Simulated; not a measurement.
# ZnI2O6: the band gap up the ladder of functionals

One table from this session's results is given with a row withheld; the runs are named, their logs left out.

Program: an electronic-structure code. PAW datasets, plane waves. The values are computed, spin-unpolarised, and not measurements.

### Starting point

The cell was relaxed beforehand with r2SCAN.

The symmetry is P2_1 (No. 4, monoclinic); conventional cell a = 5.494 Å, b = 5.173 Å, c = 9.419 Å, β = 90.5°, 14.87 Å³ an atom. Around Zn lie 6 O at 2.05–2.15 Å; around I lie 3 O at 1.82–1.83 Å; around I lie 3 O at 1.82 Å; around O lie 1 I at 1.82 Å and 1 Zn at 2.15 Å; around O lie 1 I at 1.82 Å and 1 Zn at 2.05 Å.

The structure in full:

```cif
data_structure
_symmetry_space_group_name_H-M 'P 1'
_symmetry_Int_Tables_number 1
_cell_length_a 5.4943
_cell_length_b 5.1732
_cell_length_c 9.4187
_cell_angle_alpha 90.000
_cell_angle_beta 90.464
_cell_angle_gamma 90.000
_cell_volume 267.70
loop_
_atom_site_label
_atom_site_type_symbol
_atom_site_fract_x
_atom_site_fract_y
_atom_site_fract_z
_atom_site_occupancy
Zn1 Zn 0.76884 0.07833 0.25502 1
Zn2 Zn 0.23116 0.57833 0.74498 1
I1 I 0.73697 0.51136 0.93317 1
I2 I 0.26303 0.01136 0.06683 1
I3 I 0.73018 0.99215 0.60046 1
I4 I 0.26982 0.49215 0.39954 1
O1 O 0.55338 0.30975 0.39641 1
O2 O 0.44662 0.80975 0.60359 1
O3 O 0.15071 0.36829 0.56601 1
O4 O 0.84929 0.86829 0.43399 1
O5 O 0.09272 0.29465 0.27617 1
O6 O 0.90728 0.79465 0.72383 1
O7 O 0.33802 0.80039 0.91885 1
O8 O 0.66198 0.30039 0.08115 1
O9 O 0.47047 0.86087 0.19472 1
O10 O 0.52953 0.36087 0.80528 1
O11 O 0.98728 0.84721 0.12486 1
O12 O 0.01272 0.34721 0.87514 1
```

Set-up of the first run:

Contents of input.yaml:

```yaml
crystal:
  lattice:
    - [5.4943283707, 0.0, 0.0002247857]
    - [0.0, 5.1732399415, 0.0]
    - [-0.0767343948, 0.0, 9.4183508949]
  atoms:
    - { symbol: Zn, position: [0.7688442808, 0.0783310022, 0.2550192223] }
    - { symbol: Zn, position: [0.2311557192, 0.5783310022, 0.7449807777] }
    - { symbol: I, position: [0.7369720945, 0.5113623036, 0.9331687886] }
    - { symbol: I, position: [0.2630279055, 0.0113623036, 0.0668312114] }
    - { symbol: I, position: [0.7301768001, 0.9921532107, 0.6004634087] }
    - { symbol: I, position: [0.2698231999, 0.4921532107, 0.3995365913] }
    - { symbol: O, position: [0.5533767524, 0.3097481898, 0.3964120626] }
    - { symbol: O, position: [0.4466232476, 0.8097481898, 0.6035879374] }
    - { symbol: O, position: [0.1507108232, 0.3682867356, 0.5660148391] }
    - { symbol: O, position: [0.8492891768, 0.8682867356, 0.4339851609] }
    - { symbol: O, position: [0.0927179249, 0.294653519, 0.2761679892] }
    - { symbol: O, position: [0.9072820751, 0.794653519, 0.7238320108] }
    - { symbol: O, position: [0.3380235158, 0.800389086, 0.9188528651] }
    - { symbol: O, position: [0.6619764842, 0.300389086, 0.0811471349] }
    - { symbol: O, position: [0.4704732944, 0.8608693998, 0.1947178107] }
    - { symbol: O, position: [0.5295267056, 0.3608693998, 0.8052821893] }
    - { symbol: O, position: [0.9872777042, 0.8472065632, 0.1248599293] }
    - { symbol: O, position: [0.0127222958, 0.3472065632, 0.8751400707] }
kpoints:
  mp_grid: { grid: [6, 6, 4] }
  band_path:
    path:
      - [0.0, 0.0, 0.0]
      - [0.0, 0.5, 0.0]
      - [-3.304127351995e-22, 0.5, 0.5]
      - [-3.304127351995e-22, 0.0, 0.5]
      - [0.0, 0.0, 0.0]
      - [-0.5, 0.0, 0.5]
      - [-0.5, 0.5, 0.5]
      - [0.0, 0.5, 0.0]
      - [-0.5, 0.5, 5.938476214999e-17]
      - [-0.5, 0.0, 5.938476214999e-17]
      - [0.0, 0.0, 0.0]
    npoints: 10
hamiltonian:
  xc: pbe
scf:
  occupations: { method: fermi_dirac, width: 0.02 }
  n_extra_bands: 8
output:
  forces: true
  stress: true
  eigenvalues: true
```

Steps of the session up to this table: Band structure with PBE; r2SCAN at the same geometry; HSE06 at the same geometry; PBE+SOC at the same geometry; Single point with PBE0.

One table of the session follows, with a row left open; its other results are not shown here.

```
  level  gap (eV)
    PBE      3.32
 r2SCAN      3.71
  HSE06         ?
PBE+SOC      3.26
   PBE0      5.49
```

Q: Estimate the row for HSE06 from the others.

**Answer.** gap (eV): 4.74. In the column «gap (eV)» it lies between r2SCAN (3.71) and PBE0 (5.49).

Meshes: PBE 6×6×4, r2SCAN 6×6×4, HSE06 4×4×2, PBE+SOC 6×6×4, PBE0 4×4×2

In words: The gap runs from 3.26 eV (PBE+SOC) to 5.49 eV (PBE0). Against HSE06, PBE is short by 1.42 eV, at 70 % of it, and r2SCAN 78 %. PBE0 lies 0.75 eV above HSE06, which differs from it by screening the long-range exchange.

Caveats from the session: Warnings in the runs' records: stress scf threshold loose, stress exchange threshold loose.

Time and hardware: 5 timed runs behind this (inputs of 18 atoms) took 17 s to 4.1 min of wall time each (median 52 s), on one NVIDIA H100 GPU, with 2 threads of AMD EPYC 7R13 (Zen 3). For example: PBE band structure, 17 s; r2SCAN single point, 41 s; HSE06 single point, 3.3 min; PBE0 single point, 4.1 min. Each time covers all that its run computed. The hosts were shared with other jobs. The program was a development build.
